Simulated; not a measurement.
Ag2SnO3: a run for the field gradients

```yaml
crystal:
  lattice:
    - [5.6614023756, 0.0, 0.0]
    - [-2.8307011878, 4.9029182783, 0.0]
    - [0.0, 0.0, 12.72977534]
  atoms:
    - { symbol: Ag, position: [0.67865895, 0.67865895, 0.0] }
    - { symbol: Ag, position: [0.32134105, 0.32134105, 0.5] }
    - { symbol: Ag, position: [0.6666666667, 0.3333333333, 0.25] }
    - { symbol: Ag, position: [0.32134105, 0.0, 0.0] }
    - { symbol: Ag, position: [0.0, 0.67865895, 0.5] }
    - { symbol: Ag, position: [0.67865895, 0.0, 0.5] }
    - { symbol: Ag, position: [0.3333333333, 0.6666666667, 0.75] }
    - { symbol: Ag, position: [0.0, 0.32134105, 0.0] }
    - { symbol: Sn, position: [0.6666666667, 0.3333333333, 0.75] }
    - { symbol: Sn, position: [0.0, 0.0, 0.75] }
    - { symbol: Sn, position: [0.0, 0.0, 0.25] }
    - { symbol: Sn, position: [0.3333333333, 0.6666666667, 0.25] }
    - { symbol: O, position: [0.72012076, 0.66621863, 0.83803603] }
    - { symbol: O, position: [0.94609787, 0.66621863, 0.66196397] }
    - { symbol: O, position: [0.33378137, 0.27987924, 0.66196397] }
    - { symbol: O, position: [0.33378137, 0.05390213, 0.83803603] }
    - { symbol: O, position: [0.94609787, 0.27987924, 0.83803603] }
    - { symbol: O, position: [0.27987924, 0.94609787, 0.16196397] }
    - { symbol: O, position: [0.72012076, 0.05390213, 0.66196397] }
    - { symbol: O, position: [0.05390213, 0.72012076, 0.33803603] }
    - { symbol: O, position: [0.66621863, 0.94609787, 0.33803603] }
    - { symbol: O, position: [0.66621863, 0.72012076, 0.16196397] }
    - { symbol: O, position: [0.05390213, 0.33378137, 0.16196397] }
    - { symbol: O, position: [0.27987924, 0.33378137, 0.33803603] }
kpoints:
  mp_grid: { grid: [7, 7, 3] }
scf:
  occupations: { method: fermi_dirac, width: 0.05 }
  max_iter: 50
hamiltonian:
  xc: pbe
  pseudopotentials: { kind: nc }
output:
  forces: true
  stress: true
  populations: true
  efg:
    quadrupole_moments_barn: { Sn: -0.132, O: -0.02558 }
    contact_densities: true
magnetization:
  spin_polarized: true
  spin_orbit: true
```

The quadrupole moment typed for Sn is that of the 23.9 keV Mössbauer state of ¹¹⁹Sn; the ground state has I = 1/2 and no quadrupole moment.

```sh
dft run input.yaml --threads 1 --pin off --max-ram 2560MiB --backend cpu --events-out ev --progress --plain --runs-dir out
```

**Question.** What happens when this input is run?

**Answer.** The program refused the input. The input holds spin-orbit coupling on scalar files. The program says:

```
Error: 3 input errors — fix all and re-run
  1. inconsistent input (magnetization.spin_orbit, magnetization.noncollinear): true requires noncollinear: true — spin–orbit coupling acts on 2-spinor wavefunctions; set both flags
  2. inconsistent input (magnetization.spin_orbit, hamiltonian.pseudopotentials.kind): true requires a fully-relativistic hamiltonian.pseudopotentials.kind (nc_fr or paw_fr), or kind: all_electron without datasets and paw, which then solves Dirac's equation on LAPW. paw_fr resolves this project's PAW files (source: dft) by j as it reads them
```

Against a sound input the change was `magnetization`: not typed → {spin_polarized: true, spin_orbit: true}; `hamiltonian.pseudopotentials`: {kind: paw} → {kind: nc}; `scf.max_iter`: not typed → 50.

With the sound settings the run converges and gives V_zz (10²¹ V/m²) Ag1 -15.03 (η 0.03), Ag3 3.63 (η 0.00), Sn9 3.00 (η 0.00), Sn10 3.19 (η 0.00), O -6.71 (η 0.06); a site carries the number of its first atom in the input. At this cell the principal stresses reach 5 GPa in size with PBE, which can matter for small gradients. With no gap above 0.1 eV, as in a metal, the gradients can converge slowly in k. Without spin–orbit coupling (the program notes it for Ag and Sn) the gradients can shift by some per cent, and by up to a factor of two, as the program warns. Semilocal functionals make gaps too small and can close them, so the real compound need not be a metal.
